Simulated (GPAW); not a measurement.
# SnSb (Stistaite) (R-3m) in GPAW: notebook

Aim: see how the results for SnSb (Stistaite) move with the level of theory and the settings. Levels: PBE, PW91, PBEsol. Tasks: single point, relaxation of cell and atoms.

All numbers are computed with GPAW 26.7.0; they aren't measurements. Logs are shortened: lines on timing, memory, paths and dates and some standing lists are left out, and cuts for length are marked. The log counts tension as positive stress, the text compression.

### Step 1. The structure

The structure is trigonal, space group R-3m (No. 166). Conventional cell: a = 4.307 Å, b = 4.307 Å, c = 10.721 Å, α = 90.00°, β = 90.00°, γ = 120.00°. Around Sb (site symmetry -3m) lie 6 Sn at 3.06 Å. Around Sn (site symmetry -3m) lie 6 Sb at 3.06 Å.

### Step 2. Single point, PBE

The input, run.py:

```python
from ase.dft.bandgap import bandgap
from ase.io import write
from ase.spacegroup import crystal
from ase.units import GPa
from gpaw import GPAW, PW

# Sb 3b
# Sn 3a
atoms = crystal(['Sb', 'Sn'],
                basis=[[0.3333333333, 0.6666666667, 0.1666666667],
                       [0.0, 0.0, 0.0]],
                spacegroup=166, setting=1,  # R-3m
                cellpar=[4.30682936, 4.30682936, 10.72124218, 90.0, 90.0, 120.0],
                primitive_cell=True)

calc = GPAW(mode=PW(400),
            xc='PBE',
            kpts={'size': (6, 6, 6), 'gamma': True},
            occupations={'name': 'fermi-dirac', 'width': 0.05},
            nbands=25,
            convergence={'density': 1e-05, 'energy': 1e-05},
            maxiter=80,
            txt='gpaw.txt')
atoms.calc = calc
energy = atoms.get_potential_energy()
forces = atoms.get_forces()
stress = atoms.get_stress()
calc.write('gs.gpw')
write('result.traj', atoms)
print(f'Energy: {energy:.6f} eV')
print('Forces (eV/A):')
print(forces.round(4))
print('Stress (GPa):', (stress / GPa).round(3))
print('Fermi level:', round(calc.get_fermi_level(), 4), 'eV')
print(f'Gap: {bandgap(calc)[0]:.4f} eV, direct: {bandgap(calc, direct=True)[0]:.4f} eV')
```

Potentials or basis: GPAW PAW data sets (gpaw-data 1.2.1), pw.

Launch:

```sh
OMP_NUM_THREADS=1 python run.py
```

gpaw.txt:

```text
__  _  _
 | _ |_)|_||  |
 |__||  | ||/\| - 26.7.0

Input parameters:
  mode=PW(ecut=400.0),
  convergence={'density': 1e-05, 'energy': 1e-05},
  kpts=MonkhorstPack(size=(6, 6, 6), gamma=True),
  maxiter=80,
  nbands=25,
  occupations=Occupations(name='fermi-dirac', width=0.05),
  xc=XC(name='PBE')

Diagonalizing LCAO Hamiltonian
Converting LCAO to pw mode

       Sb

       Sn

Atoms  # Å, Bohr magnetons
|   | symbol |         x |        y |        z |    initial magnetic moments |
|---|--------|-----------|----------|----------|-----------------------------|
| 0 |     Sb | -0.000000 | 0.000000 | 5.360621 | ( 0.0000,  0.0000,  0.0000) |
| 1 |     Sn |  0.000000 | 0.000000 | 0.000000 | ( 0.0000,  0.0000,  0.0000) |

Unit cell  # Å
| periodic |         x |         y |        z |  lengths |    angles |
|----------|-----------|-----------|----------|----------|-----------|
|      yes |  2.153415 |  1.243275 | 3.573747 | 4.353688 | 59.289200 |
|      yes | -2.153415 |  1.243275 | 3.573747 | 4.353688 | 59.289200 |
|      yes | -0.000000 | -2.486549 | 3.573747 | 4.353688 | 59.289200 |

Number of symmetries: 12
Symmetry operations  # r_c * U_cc + t_c -> r_c
|    | kind |            matrix            |
|----|------|------------------------------|
|  0 |  E   |  1, 0, 0,  0, 1, 0,  0, 0, 1 |
|  1 |  σ   |  1, 0, 0,  0, 0, 1,  0, 1, 0 |
|  2 |  σ   |  0, 1, 0,  1, 0, 0,  0, 0, 1 |
|  3 |  C3  |  0, 1, 0,  0, 0, 1,  1, 0, 0 |
|  4 |  C3  |  0, 0, 1,  1, 0, 0,  0, 1, 0 |
|  5 |  σ   |  0, 0, 1,  0, 1, 0,  1, 0, 0 |
|  6 |  C2  |  0, 0,-1,  0,-1, 0, -1, 0, 0 |
|  7 |  S6  |  0, 0,-1, -1, 0, 0,  0,-1, 0 |
|  8 |  S6  |  0,-1, 0,  0, 0,-1, -1, 0, 0 |
|  9 |  C2  |  0,-1, 0, -1, 0, 0,  0, 0,-1 |
| 10 |  C2  | -1, 0, 0,  0, 0,-1,  0,-1, 0 |
| 11 |  i   | -1, 0, 0,  0,-1, 0,  0, 0,-1 |

BZ-sampling:
  Number of BZ points: 216
  Number of IBZ points: 32

  Monkhorst-Pack size: [6, 6, 6]
  Monkhorst-Pack shift: [0.08333333333333333, 0.08333333333333333, 0.08333333333333333]

K-points  # in reciprocal-cell coordinates
|     |                                coordinates |     weight |
|-----|--------------------------------------------|------------|
|   0 | (  0.00000000,   0.00000000,   0.00000000) | 0.00462963 |
|   1 | (  0.16666667,   0.00000000,  -0.16666667) | 0.02777778 |
|   2 | (  0.16666667,   0.00000000,   0.00000000) | 0.02777778 |
|   3 | (  0.16666667,   0.16666667,  -0.16666667) | 0.02777778 |
|   4 | (  0.16666667,   0.16666667,   0.00000000) | 0.02777778 |
|   5 | (  0.16666667,   0.16666667,   0.16666667) | 0.00925926 |
|   6 | (  0.33333333,  -0.16666667,  -0.16666667) | 0.02777778 |
|   7 | (  0.33333333,   0.00000000,  -0.33333333) | 0.02777778 |
|   8 | (  0.33333333,   0.00000000,  -0.16666667) | 0.05555556 |
|   9 | (  0.33333333,   0.00000000,   0.00000000) | 0.02777778 |
| ... |                                            |            |
|  31 | (  0.50000000,   0.50000000,   0.50000000) | 0.00462963 |

Plane wave coefficients: 1056
Cutoff: 400.0 eV

Spin-components: 1 (collinear spins)
Bands:           25
Projectors:      12
Spin-degeneracy: 2
Datatype:        complex128

Density:
  Valence electrons: 29.0
  Components: 1
  Grid points: [21 21 21]
  Charge: 0.0  # |e|

Potential:
  Grid points: [21 21 21]

species:
  Sb:
    name:    Antimony
    Z:       51.0
    valence: 15
    core:    36
    charge:  0.0  # [|e|]
    compensation charges:
      type: gauss
      rc: 0.36  # [Å]
      lmax: 2
    cutoffs:
      filter: 2.23  # [Å]
      core: 2.23  # [Å]
    projectors
    | kind |    occ | energy [eV] | rcut [Å] |
    |------|--------|-------------|----------|
    |   5s |  2.000 |     -12.815 |    1.154 |
    |   5p |  3.000 |      -4.830 |    1.233 |
    |   4d | 10.000 |     -33.514 |    1.196 |
    |    s |        |      14.396 |    1.154 |
    |    p |        |      22.381 |    1.233 |
    |    d |        |      -6.303 |    1.196 |

    Using partial waves for Sb as LCAO basis

  Sn:
    name:    Tin
    Z:       50.0
    valence: 14
    core:    36
    charge:  0.0  # [|e|]
    compensation charges:
      type: gauss
      rc: 0.38  # [Å]
      lmax: 2
    cutoffs:
      filter: 2.23  # [Å]
      core: 2.35  # [Å]
    projectors
    | kind |    occ | energy [eV] | rcut [Å] |
    |------|--------|-------------|----------|
    |   5s |  2.000 |     -10.538 |    1.201 |
    |   5p |  2.000 |      -3.696 |    1.270 |
    |   4d | 10.000 |     -25.845 |    1.185 |
    |    s |        |      16.674 |    1.201 |
    |    p |        |      23.515 |    1.270 |
    |    d |        |       1.367 |    1.185 |

    Using partial waves for Sn as LCAO basis

Reference energy: -344292.251555  # eV

eigensolver:
  PPCG
  Converge bands: occupied
  niter=2

density mixing:
  MSR1-Mixer
  Pratt-step length: 0.05
  Maximum mixing coefficient: 0.75
  Old densities: 10
  SVD Regularization: 0.005
  Good broyden scale: 1.0
  Trust region scale: 1.0
  Backstep threshold: 4.0
  History deletion threshold: 6.0
  Fourier metric: weight=20.0, sigma=0.015

occupation numbers:
  Fermi-Dirac:
    width: 0.0500  # eV

poisson solver:
  ecut: 3200.0  # eV

xc functional:
  name: PBE with 2 nearest neighbor stencil

convergence criteria:
- Maximum integral of absolute [dens]ity change: 1e-05 electrons / valence electron
- Maximum [total energy] change in last 3 cyles: 1e-05 eV / valence electron
- Maximum integral of absolute [eigenst]ate change: 4e-08 eV^2 / valence electron
maximum number of iterations: 80

SCF iterations
|iter     | |      energy | eigst |  dens |
|---------|-|-------------|-------|-------|
|iter:   1| |   -8.210052 | -0.08 |       |
|iter:   2| |   -8.211318 | -2.57 | -1.69 |
|iter:   3| |   -8.206103 | -2.96 | -1.72 |
|iter:   4| |   -8.208186 | -3.98 | -2.24 |
|iter:   5| |   -8.208397 | -4.87 | -2.84 |
|iter:   6| |   -8.208407c| -5.96 | -3.44 |
|iter:   7| |   -8.208411c| -6.89 | -3.96 |
|iter:   8| |   -8.208411c| -7.79c| -4.59 |
|iter:   9| |   -8.208412c| -8.68c| -5.37c|

Converged in 9 steps
Energy contributions relative to reference atoms: (reference = -344292.251555)

Energy contributions:
  Kinetic:           9.304048
  Coulomb:          -9.213962
  Zero:              0.333910
  External:          0.000000
  Xc:               -8.627859
  Entropy:          -0.009099
  Spinorbit:         0.000000
  ----------------------------
  Free energy:      -8.212961
  Extrapolated:     -8.208412

dipole moment: (-0.000000, 0.000000, -36.224364)  # |e|*Ang

Fermi level: 6.600
Eigenvalues  # (at kpt = [0.000, 0.000, 0.000])
| band index |      eig [eV] | occ [0-2] |
|------------|---------------|-----------|
|          0 |       -22.070 |     2.000 |
|        ... |               |           |
|          7 |       -14.622 |     2.000 |
|          8 |       -14.622 |     2.000 |
|          9 |       -14.621 |     2.000 |
|         10 |        -4.980 |     2.000 |
|         11 |         4.384 |     2.000 |
|         12 |         5.820 |     2.000 |
|         13 |         6.015 |     2.000 |
|         14 |         6.015 |     2.000 |
|         15 |        11.310 |     0.000 |
|         16 |        11.310 |     0.000 |
|         17 |        11.373 |     0.000 |
|         18 |        12.049 |     0.000 |
|         19 |        12.264 |     0.000 |
|         20 |        12.264 |     0.000 |
|         21 |        13.867 |     0.000 |
|         22 |        14.751 |     0.000 |
|        ... |               |           |
|         24 |        16.209 |     0.000 |

No gap
No difference between direct/indirect transitions

Forces  # eV/Ang
|       x |        y |        z |
|---------|----------|----------|
| 0.00000 | -0.00000 | -0.00000 |  # Sb   0
| 0.00000 |  0.00000 | -0.00000 |  # Sn   1

Stress tensor  # eV/Ang^3
|         x |         y |         z |
|-----------|-----------|-----------|
|  0.013476 | -0.000000 | -0.000000 |
| -0.000000 |  0.013476 | -0.000000 |
| -0.000000 | -0.000000 |  0.016933 |

# Writing to gs.gpw (mode='')
```

Wall time 23 s (1 thread of Intel Xeon Platinum 8259CL at 2.50GHz (Skylake/Cascade Lake), shared host); peak memory 0.16 GiB.

These settings aren't checked as converged: the numbers below hold their error.

What came out:

```yaml
Free_energy: -8.2130 eV
Pressure: -2.3 GPa
Band_gap_on_the_k_mesh: none (metal or under the smearing width)
```

Caveat: the cutoff is short for stress and forces, so pressures can be off by a GPa or more.

### Step 3. Single point, PBE

The input, run.py:

```python
from ase import Atoms
from ase.dft.bandgap import bandgap
from ase.io import write
from ase.units import GPa
from gpaw import GPAW, PW

atoms = Atoms(['Sb', 'Sn'],
              cell=[[2.1534146819, 1.2432745463, 3.5737473948],
                    [-2.1534146819, 1.2432745463, 3.5737473948],
                    [0.0, -2.4865490925, 3.5737473948]],
              scaled_positions=[[0.5, 0.5, 0.5],
                                [0.0, 0.0, 0.0]],
              pbc=True)

calc = GPAW(mode=PW(340),
            xc='PBE',
            kpts={'size': (5, 5, 5), 'gamma': True},
            occupations={'name': 'fermi-dirac', 'width': 0.05},
            nbands=25,
            convergence={'density': 1e-05, 'energy': 1e-05},
            maxiter=100,
            txt='gpaw.txt')
atoms.calc = calc
energy = atoms.get_potential_energy()
forces = atoms.get_forces()
stress = atoms.get_stress()
calc.write('gs.gpw')
write('result.traj', atoms)
print(f'Energy: {energy:.6f} eV')
print('Forces (eV/A):')
print(forces.round(4))
print('Stress (GPa):', (stress / GPa).round(3))
print('Fermi level:', round(calc.get_fermi_level(), 4), 'eV')
print(f'Gap: {bandgap(calc)[0]:.4f} eV, direct: {bandgap(calc, direct=True)[0]:.4f} eV')
```

Potentials or basis: GPAW PAW data sets (gpaw-data 1.2.1), pw.

Launch:

```sh
OMP_NUM_THREADS=1 python run.py
```

gpaw.txt:

```text
__  _  _
 | _ |_)|_||  |
 |__||  | ||/\| - 26.7.0

Input parameters:
  mode=PW(ecut=340.0),
  convergence={'density': 1e-05, 'energy': 1e-05},
  kpts=MonkhorstPack(size=(5, 5, 5), gamma=True),
  maxiter=100,
  nbands=25,
  occupations=Occupations(name='fermi-dirac', width=0.05),
  xc=XC(name='PBE')

Diagonalizing LCAO Hamiltonian
Converting LCAO to pw mode

       Sb

       Sn

Atoms  # Å, Bohr magnetons
|   | symbol |        x |        y |        z |    initial magnetic moments |
|---|--------|----------|----------|----------|-----------------------------|
| 0 |     Sb | 0.000000 | 0.000000 | 5.360621 | ( 0.0000,  0.0000,  0.0000) |
| 1 |     Sn | 0.000000 | 0.000000 | 0.000000 | ( 0.0000,  0.0000,  0.0000) |

Unit cell  # Å
| periodic |         x |         y |        z |  lengths |    angles |
|----------|-----------|-----------|----------|----------|-----------|
|      yes |  2.153415 |  1.243275 | 3.573747 | 4.353688 | 59.289200 |
|      yes | -2.153415 |  1.243275 | 3.573747 | 4.353688 | 59.289200 |
|      yes |  0.000000 | -2.486549 | 3.573747 | 4.353688 | 59.289200 |

Number of symmetries: 12
Symmetry operations  # r_c * U_cc + t_c -> r_c
|    | kind |            matrix            |
|----|------|------------------------------|
|  0 |  E   |  1, 0, 0,  0, 1, 0,  0, 0, 1 |
|  1 |  σ   |  1, 0, 0,  0, 0, 1,  0, 1, 0 |
|  2 |  σ   |  0, 1, 0,  1, 0, 0,  0, 0, 1 |
|  3 |  C3  |  0, 1, 0,  0, 0, 1,  1, 0, 0 |
|  4 |  C3  |  0, 0, 1,  1, 0, 0,  0, 1, 0 |
|  5 |  σ   |  0, 0, 1,  0, 1, 0,  1, 0, 0 |
|  6 |  C2  |  0, 0,-1,  0,-1, 0, -1, 0, 0 |
[... 131 lines left out ...]

convergence criteria:
- Maximum integral of absolute [dens]ity change: 1e-05 electrons / valence electron
- Maximum [total energy] change in last 3 cyles: 1e-05 eV / valence electron
- Maximum integral of absolute [eigenst]ate change: 4e-08 eV^2 / valence electron
maximum number of iterations: 100

SCF iterations
|iter     | |      energy | eigst |  dens |
|---------|-|-------------|-------|-------|
|iter:   1| |   -7.731792 | -0.47 |       |
|iter:   2| |   -7.730703 | -2.94 | -1.67 |
|iter:   3| |   -7.719946 | -3.21 | -1.69 |
|iter:   4| |   -7.721411 | -4.27 | -2.26 |
|iter:   5| |   -7.721485 | -5.07 | -2.86 |
|iter:   6| |   -7.721519c| -6.08 | -3.45 |
|iter:   7| |   -7.721521c| -7.14 | -4.02 |
|iter:   8| |   -7.721521c| -8.04c| -4.61 |
|iter:   9| |   -7.721521c| -8.69c| -5.47c|

Converged in 9 steps
Energy contributions relative to reference atoms: (reference = -344292.251555)

Energy contributions:
  Kinetic:          18.851792
  Coulomb:         -18.044219
  Zero:              0.521650
  External:          0.000000
  Xc:               -9.045857
  Entropy:          -0.009773
  Spinorbit:         0.000000
  ----------------------------
  Free energy:      -7.726407
  Extrapolated:     -7.721521

dipole moment: (0.000000, -0.000000, -36.195900)  # |e|*Ang

Fermi level: 6.794
Eigenvalues  # (at kpt = [0.000, 0.000, 0.000])
| band index |      eig [eV] | occ [0-2] |
|------------|---------------|-----------|
|          0 |       -22.000 |     2.000 |
|        ... |               |           |
|          7 |       -14.613 |     2.000 |
|          8 |       -14.613 |     2.000 |
|          9 |       -14.610 |     2.000 |
|         10 |        -4.981 |     2.000 |
|         11 |         4.374 |     2.000 |
|         12 |         5.824 |     2.000 |
[... 8 lines left out ...]
|         21 |        13.854 |     0.000 |
|         22 |        14.757 |     0.000 |
|        ... |               |           |
|         24 |        16.195 |     0.000 |

No gap
No difference between direct/indirect transitions

Forces  # eV/Ang
|        x |        y |        z |
|----------|----------|----------|
|  0.00000 |  0.00000 | -0.00000 |  # Sb   0
| -0.00000 | -0.00000 |  0.00000 |  # Sn   1

Stress tensor  # eV/Ang^3
|         x |         y |         z |
|-----------|-----------|-----------|
|  0.031658 |  0.000000 | -0.000000 |
|  0.000000 |  0.031658 | -0.000000 |
| -0.000000 | -0.000000 |  0.037073 |

# Writing to gs.gpw (mode='')
```

stdout:

```text
Energy: -7.721521 eV
Forces (eV/A):
[[ 0.  0. -0.]
 [-0. -0.  0.]]
Stress (GPa): [ 5.072  5.072  5.94  -0.    -0.     0.   ]
Fermi level: 6.7939 eV
Gap: 0.0000 eV, direct: 0.0000 eV
```

Run time: 8.4 s. Hardware: 1 thread of Arm Neoverse V1, shared host; peak memory 0.14 GiB.

The run converged, but some of its settings lie outside the range that counts as converged, so its numbers aren't taken as properties of the crystal.

Results:

```
Free energy            : -7.7264 eV
Pressure               : -5.4 GPa
Band gap on the k mesh : none (metal or under the smearing width)
```

Caveat: the cutoff is short for stress and forces, so pressures can be off by a GPa or more.

### Step 4. Relaxation of cell and atoms, PW91

The input, run.py:

```python
from ase.filters import FrechetCellFilter
from ase.io import read, write
from ase.optimize import FIRE
from gpaw import GPAW, PW, setup_paths

setup_paths.insert(0, '.')

atoms = read('SnSb.cif')

calc = GPAW(mode=PW(600),
            xc='GGA_X_PW91+GGA_C_PW91',
            kpts={'size': (5, 5, 5), 'gamma': True},
            occupations={'name': 'fermi-dirac', 'width': 0.05},
            nbands=25,
            convergence={'density': 1e-06, 'energy': 1e-06, 'eigenstates': 1e-10},
            maxiter=150,
            txt='gpaw.txt')
atoms.calc = calc
opt = FIRE(FrechetCellFilter(atoms), trajectory='relax.traj', logfile='-')
done = opt.run(fmax=0.01, steps=40)
calc.write('gs.gpw')
write('result.traj', atoms)
print('Converged:', done)
print('Cell:', atoms.cell.cellpar().round(4))
print('Volume:', round(atoms.get_volume(), 4))
print(atoms.get_scaled_positions().round(5))
```

The input, SnSb.cif:

```cif
data_SnSb
_cell_length_a 4.35368773
_cell_length_b 4.35368773
_cell_length_c 4.35368773
_cell_angle_alpha 59.28919959
_cell_angle_beta 59.28919959
_cell_angle_gamma 59.28919959
_space_group_name_H-M_alt 'P1'
_space_group_name_Hall 'P 1'
_space_group_IT_number 1
loop_
_space_group_symop_operation_xyz
'x,y,z'
loop_
_atom_site_label
_atom_site_type_symbol
_atom_site_symmetry_multiplicity
_atom_site_Wyckoff_symbol
_atom_site_fract_x
_atom_site_fract_y
_atom_site_fract_z
_atom_site_occupancy
Sb1 Sb 1 a 0.5000000000 0.5000000000 0.5000000000 1
Sn1 Sn 1 a 0.0000000000 0.0000000000 0.0000000000 1
```

Potentials or basis: PAW data sets generated in the run's folder for this functional, pw.

Launch:

```sh
gpaw-setup -f GGA_X_PW91+GGA_C_PW91 Sb Sn
OMP_NUM_THREADS=1 python run.py
```

It took 5.3 min on 1 thread of Arm Neoverse V1, shared host; peak memory 0.26 GiB.

Results (log left out):

* Free energy: -8.4990 eV
* Relaxed volume: 29.37 Å³/atom
* Relaxed cell: a = 4.362 Å, b = 4.362 Å, c = 4.362 Å, α = 60.05°, β = 60.05°, γ = 60.05°
* Space group after relaxing (to 0.05 Å): Fm-3m (No. 225)
* Energy gained by relaxing: 3.3 meV/atom
* Ionic steps: 24
* Pressure after relaxing: 0.0 GPa
* Band gap on the k mesh: none (metal or under the smearing width)

The path:
```tsv
step	energy change (eV)	largest force (eV/Å)	pressure (GPa)	volume (Å³)
1	0.0000	0.0000	1.29	57.41
2	-0.0016	0.0000	1.09	57.61
3	-0.0039	0.0000	0.73	57.98
4	-0.0057	0.0000	0.28	58.46
5	-0.0061	0.0000	-0.18	58.99
6	-0.0061	0.0000	-0.18	58.98
7	-0.0061	0.0000	-0.17	58.96
8	-0.0062	0.0000	-0.15	58.94
9	-0.0062	0.0000	-0.12	58.92
10	-0.0063	0.0000	-0.10	58.88
11	-0.0064	0.0000	-0.07	58.85
12	-0.0064	0.0000	-0.03	58.81
13	-0.0065	0.0000	0.00	58.77
14	-0.0065	0.0000	0.04	58.73
15	-0.0066	0.0000	0.06	58.70
16	-0.0066	0.0000	0.08	58.68
17	-0.0066	0.0000	0.08	58.68
18	-0.0066	0.0000	0.06	58.70
19	-0.0066	0.0000	0.06	58.71
20	-0.0066	0.0000	0.06	58.71
21	-0.0066	0.0000	0.05	58.72
22	-0.0066	0.0000	0.04	58.72
23	-0.0066	0.0000	0.04	58.73
24	-0.0066	0.0000	0.03	58.74
```

Final structure:
```
Sb Sn
1.0
     4.36167   -0.02884   -0.02028
     2.20273    3.76470   -0.02028
     2.20273    1.25359    3.54991
Sb Sn
1 1
Direct
  0.50000 0.50000 0.50000
  0.00000 0.00000 0.00000
```

Levels at points of the mesh, in eV from the Fermi level:
```csv
k point,band 11,band 12,band 13,band 14,band 15,band 16,band 17,band 18,band 19,band 20
"(0.00, 0.00, 0.00)",-11.61,-2.63,-0.83,-0.83,-0.82,4.43,4.44,4.44,5.44,5.44
```

Caveat: the real-space grid changes only in steps as the cell moves. Zero-point motion and thermal expansion aren't in these numbers.

(Continued in part 2 of 2.)
